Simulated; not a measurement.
**AlP: consecutive steps of a trajectory**

The calculation used DFT PBEsol, scalar-relativistic, plane waves, PAW. Settings: plane waves to 420 eV, k-mesh 2×2×2 (shifted by 0.5, 0.5, 0.5 steps), Fermi–Dirac smearing 0.1 eV. The mesh is coarse. No spin polarisation.

16 atoms, starting at 1.04 times the perfect crystal's volume (space group P6_3mc, the cell as given, not relaxed at this level); Langevin thermostat at 1200 K (friction 0.005 fs⁻¹), fixed cell; 48 steps of 6 fs. The run is short and not equilibrated. The time step is on the long side.

Positions in Å, velocities in 0.01 Å/fs, forces in eV/Å; dE is the potential energy from the first frame shown.

```xyz
16
Lattice="1.9572 -3.3899 -6.4249 1.9572 -3.3899 6.4249 -7.8286 0.0000 0.0000" Properties=species:S:1:pos:R:3:v100:R:3:forces:R:3 pbc="T T T" time_fs=96.00 dE_eV=0.0000 T_K=833
Al   -2.0673   -0.9689    0.1726    0.9832   -0.0848    0.2732    0.3401   -0.0441   -0.8805
Al   -0.3225   -4.2404   -0.1109    0.3519   -0.2256    0.1607   -0.2082   -0.8720    0.3125
Al   -6.0069   -1.1265    0.2196   -0.4084   -0.1899    0.3504    0.5123    0.1192   -1.2948
Al   -4.0945   -4.5799    0.3173   -0.1810    0.0315   -0.5754    0.7903    1.0702   -1.3446
Al    0.2630   -2.0259    3.4451   -0.5272   -0.1654   -0.5408   -0.4173    0.3479   -0.5446
Al   -0.1798   -2.1182   -3.4077   -0.3103    0.0312    0.5850    0.5826    0.3163    0.5685
Al   -3.8477   -2.1288    3.3213    0.1421    0.8322    1.5468    0.2113   -1.2397    0.0570
Al   -3.7734   -1.9762   -2.9379    0.1995   -0.4314    0.1864   -0.1235   -0.5369   -0.9598
P     0.0179   -4.4190   -3.9073    0.2553    0.6390   -0.3682    0.9923    0.0213    0.3928
P    -0.0708   -4.1647    2.3306   -0.0984   -0.2606    0.0499    0.1840   -0.1563    0.4901
P    -3.5909   -4.2771   -3.9277    0.0030   -0.2542   -0.2413   -1.8308    0.5452    0.4639
P    -3.8504   -4.4979    2.5668    0.0699   -0.3055   -0.3602   -0.4276    0.4921    0.8028
P     1.7676   -5.3744   -0.6024   -0.3504    0.8103   -0.6256   -0.3286   -0.9382   -0.2897
P    -0.0957   -2.1016   -0.9520    0.0081   -0.2678    0.6015   -0.5956    0.7857    0.7487
P    -2.2731   -5.6920   -0.7719   -0.1945   -0.0977    0.7329    0.8132    0.3679    0.6044
P    -3.9325   -2.1877   -0.6465    0.3360    1.3568   -0.1463   -0.4946   -0.2785    0.8734
16
Lattice="1.9572 -3.3899 -6.4249 1.9572 -3.3899 6.4249 -7.8286 0.0000 0.0000" Properties=species:S:1:pos:R:3:v100:R:3:forces:R:3 pbc="T T T" time_fs=102.00 dE_eV=0.0574 T_K=967
Al   -2.0019   -0.9705    0.1804    1.1538    0.0609   -0.0338   -0.0677    0.2222   -1.0571
Al   -0.2971   -4.2613   -0.0980    0.4655   -0.4598    0.2834   -0.4807   -0.7758    0.4672
Al   -6.0298   -1.1349    0.2326   -0.3313   -0.0881    0.0749    0.7210    0.1184   -1.3685
Al   -4.1002   -4.5724    0.2715   -0.0328    0.2552   -0.8963    0.5860    1.4041   -0.8279
Al    0.2173   -2.0443    3.4109   -0.9793   -0.4198   -0.5924   -0.2463    0.5905   -0.4624
Al   -0.1925   -2.1083   -3.3719   -0.0813    0.3201    0.5929    0.8585    0.5144    0.4175
Al   -3.8412   -2.0910    3.4143    0.0814    0.4206    1.4709    0.2710   -1.3123   -0.7324
Al   -3.7681   -2.0097   -2.9342   -0.0514   -0.6682   -0.0814   -0.3704   -0.3849   -1.1408
P     0.0376   -4.3750   -3.9270    0.3667    0.7968   -0.2496    0.6076   -0.3269    0.8215
P    -0.0821   -4.1755    2.3353   -0.2771   -0.1084    0.1044    0.1812   -0.2628    0.4613
P    -3.6036   -4.2936   -3.9431   -0.4021   -0.3105   -0.2304   -1.5742    0.3812    0.8841
P    -3.8462   -4.5048    2.5468    0.0639    0.0909   -0.3021   -0.4880    0.6616    0.8484
P     1.7447   -5.3335   -0.6409   -0.3696    0.5168   -0.6552    0.1073   -1.3162   -0.2430
P    -0.1003   -2.1141   -0.9125   -0.1549   -0.1498    0.6900   -0.5222    0.7787    0.4827
P    -2.2803   -5.6904   -0.7221   -0.0362    0.1478    0.9159    0.9314    0.3412    0.5028
P    -3.9143   -2.1014   -0.6478    0.2658    1.4858    0.1099   -0.5146   -0.6333    0.9465
16
Lattice="1.9572 -3.3899 -6.4249 1.9572 -3.3899 6.4249 -7.8286 0.0000 0.0000" Properties=species:S:1:pos:R:3:v100:R:3:forces:R:3 pbc="T T T" time_fs=108.00 dE_eV=0.1123 T_K=1028
Al   -1.9333   -0.9707    0.1761    1.0805   -0.0402   -0.1015   -0.5688    0.4778   -0.9908
Al   -0.2783   -4.2878   -0.0845    0.1458   -0.4042    0.1825   -0.6343   -0.5739    0.6178
Al   -6.0465   -1.1410    0.2294   -0.2062   -0.1137   -0.1605    0.8907    0.1451   -1.2004
Al   -4.0969   -4.5504    0.2062    0.1054    0.5086   -1.2146    0.2271    1.6925   -0.2183
Al    0.1482   -2.0691    3.3661   -1.2990   -0.3750   -0.8796   -0.0036    0.9078   -0.2625
Al   -0.1918   -2.0808   -3.3381    0.1231    0.6003    0.5180    1.0296    0.5285    0.2784
Al   -3.8341   -2.0772    3.5027    0.1450    0.0620    1.3777    0.1910   -1.0991   -1.6310
Al   -3.7693   -2.0536   -2.9522   -0.0167   -0.7753   -0.4898   -0.6294   -0.2116   -0.8487
P     0.0606   -4.3282   -3.9468    0.3575    0.7425   -0.3789    0.1651   -0.5410    1.1575
P    -0.1000   -4.1905    2.3438   -0.3170   -0.4064    0.1640    0.2234   -0.4062    0.3351
P    -3.6329   -4.3031   -3.9524   -0.5373   -0.0429   -0.0494   -1.1695   -0.0032    1.2273
P    -3.8441   -4.5026    2.5262    0.0018   -0.0080   -0.3934   -0.5201    0.7473    0.7592
P     1.7233   -5.3151   -0.6764   -0.3021    0.0767   -0.5289    0.5691   -1.5129   -0.2670
P    -0.1090   -2.1210   -0.8724   -0.1156   -0.0966    0.6142   -0.3341    0.5856    0.1308
P    -2.2747   -5.6798   -0.6681    0.2307    0.1942    0.8765    1.0193    0.2274    0.3872
P    -3.9034   -2.0150   -0.6324    0.1030    1.3625    0.3666   -0.4553   -0.9640    0.5254
16
Lattice="1.9572 -3.3899 -6.4249 1.9572 -3.3899 6.4249 -7.8286 0.0000 0.0000" Properties=species:S:1:pos:R:3:v100:R:3:forces:R:3 pbc="T T T" time_fs=114.00 dE_eV=0.1777 T_K=897
Al   -1.8684   -0.9604    0.1650    1.0242    0.4057   -0.2409   -1.1187    0.7110   -0.7266
Al   -0.2690   -4.3148   -0.0606    0.1719   -0.4745    0.6160   -0.5461   -0.3989    0.6286
Al   -6.0540   -1.1454    0.2186   -0.0331   -0.0280   -0.1650    1.0047    0.1920   -0.8679
Al   -4.0947   -4.5099    0.1325   -0.0569    0.8556   -1.1889   -0.0071    1.8177    0.2637
Al    0.0775   -2.0839    3.3090   -1.0269   -0.1044   -0.9863    0.2709    1.0407    0.0868
Al   -0.1818   -2.0480   -3.3056    0.2238    0.4788    0.5524    1.1539    0.4014    0.1554
Al   -3.8238   -2.0801    3.5727    0.1890   -0.1398    0.8832    0.1027   -0.9133   -2.3001
Al   -3.7753   -2.1035   -2.9888   -0.2070   -0.8566   -0.6641   -0.8728    0.0949   -0.2564
P     0.0829   -4.2895   -3.9567    0.3475    0.5454    0.0550   -0.2446   -0.5773    1.2180
P    -0.1145   -4.2202    2.3548   -0.1605   -0.5820    0.1937    0.2801   -0.3778    0.2216
P    -3.6623   -4.3061   -3.9471   -0.4107   -0.1018    0.2264   -0.8530   -0.4919    1.2319
P    -3.8444   -4.5019    2.5038   -0.0094    0.0380   -0.3638   -0.5186    0.8357    0.6502
P     1.7132   -5.3232   -0.7046   -0.0149   -0.3433   -0.4203    0.7911   -1.4879   -0.3582
P    -0.1164   -2.1251   -0.8387   -0.1081   -0.0744    0.4823   -0.0579    0.2492   -0.1789
P    -2.2554   -5.6696   -0.6174    0.4051    0.1410    0.8064    0.9222    0.1815    0.3182
P    -3.8988   -1.9398   -0.6097    0.0661    1.1168    0.3305   -0.3069   -1.2770   -0.0863
16
Lattice="1.9572 -3.3899 -6.4249 1.9572 -3.3899 6.4249 -7.8286 0.0000 0.0000" Properties=species:S:1:pos:R:3:v100:R:3:forces:R:3 pbc="T T T" time_fs=120.00 dE_eV=0.1387 T_K=961
Al   -1.8149   -0.9202    0.1479    0.7139    0.9405   -0.2829   -1.5336    0.7628   -0.2979
Al   -0.2690   -4.3453   -0.0289   -0.1336   -0.5290    0.4271   -0.1785   -0.2681    0.5014
Al   -6.0475   -1.1445    0.1989    0.2454    0.0565   -0.4447    0.9575    0.1912   -0.4272
Al   -4.0983   -4.4544    0.0621   -0.0576    0.9865   -1.1227    0.0466    1.7438    0.5831
Al    0.0186   -2.0871    3.2574   -0.9024   -0.0242   -0.7032    0.5733    0.8285    0.3539
Al   -0.1573   -2.0128   -3.2696    0.5886    0.6726    0.6351    1.1372    0.1967    0.0544
Al   -3.8136   -2.0893    3.6110    0.1436   -0.1549    0.3793    0.0262   -0.8018   -2.4506
Al   -3.7935   -2.1593   -3.0327   -0.4126   -0.9438   -0.7380   -0.9886    0.6350    0.3215
P     0.0993   -4.2643   -3.9455    0.1647    0.3089    0.2909   -0.6188   -0.4186    0.9141
P    -0.1224   -4.2619    2.3654   -0.0995   -0.7880    0.1629    0.3296   -0.1832    0.2506
P    -3.6944   -4.3115   -3.9255   -0.6404   -0.1312    0.4623   -0.6508   -1.0459    0.8740
P    -3.8488   -4.4924    2.4834   -0.1339    0.2819   -0.3266   -0.4571    0.8866    0.5408
P     1.7254   -5.3508   -0.7334    0.4054   -0.5485   -0.5389    0.6185   -1.2033   -0.3483
P    -0.1240   -2.1318   -0.8082   -0.1165   -0.1758    0.5170    0.2201   -0.0631   -0.3578
P    -2.2266   -5.6624   -0.5673    0.5252    0.1076    0.8421    0.5947    0.2853    0.0803
P    -3.8988   -1.8772   -0.5897   -0.0441    0.9431    0.2909   -0.0763   -1.5458   -0.5923
16
Lattice="1.9572 -3.3899 -6.4249 1.9572 -3.3899 6.4249 -7.8286 0.0000 0.0000" Properties=species:S:1:pos:R:3:v100:R:3:forces:R:3 pbc="T T T" time_fs=126.00 dE_eV=0.0131 T_K=1012
Al   -1.7745   -0.8576    0.1274    0.6235    1.1142   -0.3546   -1.6304    0.4705    0.1353
Al   -0.2815   -4.3813   -0.0003   -0.2132   -0.6570    0.5098    0.4560   -0.1238    0.3394
Al   -6.0243   -1.1377    0.1668    0.4929    0.1649   -0.5711    0.6370    0.1271    0.0810
Al   -4.1044   -4.3761    0.0015   -0.1225    1.5861   -0.8800    0.2657    1.3896    0.7641
Al   -0.0275   -2.0856    3.2176   -0.6055    0.0303   -0.6134    0.8595    0.4051    0.4721
Al   -0.1166   -1.9809   -3.2333    0.7391    0.3738    0.5696    0.8588    0.0273   -0.0145
Al   -3.8055   -2.1010    3.6178    0.1147   -0.2222   -0.1223   -0.0850   -0.6856   -2.1698
Al   -3.8291   -2.2102   -3.0705   -0.7629   -0.6817   -0.4819   -0.8870    1.3069    0.7008
P     0.1037   -4.2483   -3.9194   -0.0458    0.2466    0.5327   -0.9221   -0.1786    0.4263
P    -0.1273   -4.3039    2.3716   -0.0563   -0.5969    0.0587    0.3794   -0.0208    0.4255
P    -3.7409   -4.3218   -3.8926   -0.8893   -0.2661    0.5815   -0.4396   -1.6121    0.3220
P    -3.8564   -4.4727    2.4700   -0.1062    0.3799   -0.1317   -0.3424    0.9197    0.4013
P     1.7588   -5.3918   -0.7684    0.6692   -0.7647   -0.6145    0.2043   -0.6301   -0.1956
P    -0.1283   -2.1476   -0.7819   -0.0132   -0.3621    0.3571    0.3795   -0.1623   -0.3740
P    -2.1923   -5.6547   -0.5195    0.5644    0.1673    0.7069    0.0178    0.4497   -0.3795
P    -3.9026   -1.8387   -0.5731   -0.0518    0.3278    0.2310    0.2485   -1.6827   -0.9343
16
Lattice="1.9572 -3.3899 -6.4249 1.9572 -3.3899 6.4249 -7.8286 0.0000 0.0000" Properties=species:S:1:pos:R:3:v100:R:3:forces:R:3 pbc="T T T" time_fs=132.00 dE_eV=-0.0428 T_K=956
Al   -1.7476   -0.7867    0.1077    0.2987    1.1696   -0.2553   -1.3798   -0.2760    0.5500
Al   -0.2914   -4.4215    0.0376   -0.0469   -0.6520    0.7247    1.1037    0.1448    0.0735
Al   -5.9948   -1.1265    0.1334    0.4358    0.1978   -0.4947    0.1354    0.0367    0.5064
Al   -4.1072   -4.2838   -0.0457    0.0450    1.4214   -0.6819    0.4139    0.7520    0.8700
Al   -0.0633   -2.0753    3.1879   -0.5617    0.2578   -0.3692    1.0866   -0.1012    0.5374
Al   -0.0694   -1.9492   -3.2001    0.7839    0.6643    0.5364    0.3780   -0.1318   -0.0121
Al   -3.8015   -2.1152    3.5980    0.0039   -0.2383   -0.4759   -0.1998   -0.5548   -1.5744
Al   -3.8740   -2.2464   -3.0907   -0.7062   -0.4764   -0.1814   -0.6245    1.7498    0.7829
P     0.0997   -4.2346   -3.8809   -0.1138    0.2365    0.6976   -1.1930    0.0976   -0.1308
P    -0.1295   -4.3305    2.3777   -0.0169   -0.2881    0.1731    0.3934    0.0093    0.7322
P    -3.7983   -4.3479   -3.8563   -1.0011   -0.6220    0.5846   -0.1632   -1.8154   -0.1524
P    -3.8692   -4.4522    2.4641   -0.3031    0.3087   -0.0808   -0.1253    0.9681    0.2260
P     1.8031   -5.4384   -0.8025    0.7707   -0.7088   -0.5089   -0.1966    0.2374   -0.0601
P    -0.1246   -2.1665   -0.7634    0.1351   -0.2615    0.2735    0.3563   -0.0988   -0.2217
P    -2.1616   -5.6445   -0.4710    0.4020    0.1815    0.8533   -0.5856    0.5509   -0.9989
P    -3.9067   -1.8291   -0.5611   -0.0526    0.0023    0.1490    0.6006   -1.5686   -1.1280
```

Problem. What is the next frame? The thermostat's random kicks make it one of many possible.

Solution.
```xyz
16
Lattice="1.9572 -3.3899 -6.4249 1.9572 -3.3899 6.4249 -7.8286 0.0000 0.0000" Properties=species:S:1:pos:R:3:v100:R:3:forces:R:3 pbc="T T T" time_fs=138.00 dE_eV=0.0520 T_K=961
Al   -1.7411   -0.7188    0.0984   -0.0339    0.9857   -0.0131   -0.9391   -1.2989    0.9561
Al   -0.2933   -4.4654    0.0746    0.0414   -0.7730    0.4880    1.6592    0.5160   -0.1346
Al   -5.9687   -1.1075    0.1090    0.3841    0.4144   -0.2864   -0.3573   -0.1552    0.8141
Al   -4.1035   -4.1928   -0.0792    0.0825    1.5272   -0.4259    0.4579   -0.0470    0.9437
Al   -0.0935   -2.0700    3.1759   -0.4437   -0.1244   -0.0352    1.1071   -0.4958    0.4817
Al   -0.0237   -1.9140   -3.1702    0.6780    0.4842    0.4759   -0.1744   -0.3617    0.1407
Al   -3.8053   -2.1315    3.5620   -0.1399   -0.2874   -0.6543   -0.2976   -0.3892   -0.9214
Al   -3.9162   -2.2589   -3.0969   -0.6700    0.0443   -0.0452   -0.3411    1.6140    0.6069
P     0.0824   -4.2206   -3.8319   -0.4741    0.2488    0.8903   -1.2967    0.3095   -0.6058
P    -0.1231   -4.3473    2.3943    0.2240   -0.2727    0.3961    0.3198   -0.0234    0.8959
P    -3.8612   -4.3982   -3.8177   -1.0619   -1.0089    0.6747    0.1688   -1.3373   -0.4372
P    -3.8888   -4.4278    2.4597   -0.3171    0.5043   -0.0833    0.2284    0.9775    0.0322
P     1.8564   -5.4735   -0.8349    0.9725   -0.3702   -0.5622   -0.5540    1.2123    0.0323
P    -0.1218   -2.1819   -0.7435   -0.0483   -0.2369    0.4062    0.2862    0.0568   -0.0474
P    -2.1396   -5.6342   -0.4264    0.2834    0.1665    0.5787   -1.0967    0.5936   -1.5527
P    -3.9072   -1.8323   -0.5606    0.0584   -0.0701   -0.1390    0.8294   -1.1713   -1.2047
```

Wall time of the runs with 16 atoms in the input: PBEsol single point, 2.6 s; PBEsol dynamics run, 84 s. They ran on 4 threads (processor not recorded). Launch command: `dft run input.yaml --threads 4 --pin off --max-ram 5120MiB --backend cpu --events-out ev --progress --plain --runs-dir out`. Each time covers all that its run computed. The program was a development build.
